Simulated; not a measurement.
ZrC: the effect of functional

The system is ZrC.

```
Zr C
1.0
     0.00000    2.33304    2.33304
     2.33304    0.00000    2.33304
     2.33304    2.33304    0.00000
Zr C
1 1
Direct
  0.50000 0.50000 0.50000
  0.00000 0.00000 0.00000
```

The cell isn't the ideal one: volume scaled by 0.96.

Alike in all runs:

| Quantity | Value |
| --- | --- |
| Program | unnamed code |
| Task | single point |
| Potentials or basis | all-electron LAPW, scalar-relativistic |
| Basis error allowed | 0.001 eV/atom |
| k mesh | 10 × 10 × 10 |
| Occupations | fermi-dirac, width 0.05 eV |
| Spin | no spin polarisation |

```tsv
functional	cutoff	pressure (GPa)
LDA	260 eV (chosen from the basis error)	-3.7
PBEsol	261 eV (chosen from the basis error)	0.5
r2SCAN	261 eV (chosen from the basis error)	?
```

Question: What does the run with functional r2SCAN give?

Answer: Pressure 7.1 GPa.

Wall times with 2 atoms in the input: LDA single point, 11 s; PBEsol single point, 15 s; r2SCAN single point, 16 s. They ran on one thread of AMD EPYC 7R43 (Zen 3). The times give a sense of scale, and aren't a controlled comparison. The hosts were shared, and the program was a development build.
